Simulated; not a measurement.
SbAs under changes of volume

One of the cells (26.599 Å³/atom); the others are scaled copies at fixed shape and fractional positions:

```
Sb As
1.0
     2.03271    1.17359    3.71659
    -2.03271    1.17359    3.71659
     0.00000   -2.34718    3.71659
Sb As
1 1
Direct
  0.77090 0.77090 0.77090
  0.22910 0.22910 0.22910
```

The cell is a database's computed one.

- Program: an electronic-structure code
- Functional: exchange-only PBE
- Potentials or basis: built-in PAW
- Cutoff: 420 eV (not typed: the program's choice for these potentials)
- k mesh: 8 × 8 × 8
- Occupations: fermi-dirac, width 0.05 eV
- Spin: no spin polarisation

```csv
volume (Å³/atom),energy over the lowest point (meV/atom),pressure (GPa),largest force (eV/Å)
25.003,232.43,17.0,0.761
25.535,?,?,?
26.067,132.62,13.1,0.483
26.599,91.87,11.4,0.360
27.131,56.49,9.9,0.245
27.663,26.02,8.5,0.137
28.194,0.00,7.2,0.037
```

**Question.** What does the run at 25.535 Å³/atom give?

**Answer.** Energy over the lowest point 179.28 meV/atom; pressure 15.0 GPa; largest force 0.616 eV/Å.

Worked out: A Birch-Murnaghan fit of order 3 (a polynomial in V^(-2/3)) to the other rows has no minimum within the range. It gives 179.27 meV/atom at 25.535 Å³/atom, against the run's 179.28, and -dE/dV = 15.0 GPa, against 15.0.

Energies are extrapolated to zero smearing.

Caveats: the PAW data sets come from PBE, with cores solved anew for the run's functional, which leaves a small shift of forces and pressure.

Cost: 7 timed runs behind this (inputs of 2 atoms) needed 2.2 to 3.4 s of wall time each (median 2.5 s), on 2 threads of Intel Xeon at 2.6 GHz (Ice Lake). Launch command: `dft run input.yaml --threads 2 --pin off --max-ram 5120MiB --backend cpu --events-out ev --progress --plain --runs-dir out`. The hosts were shared, so the times are rough. The program was a development build.
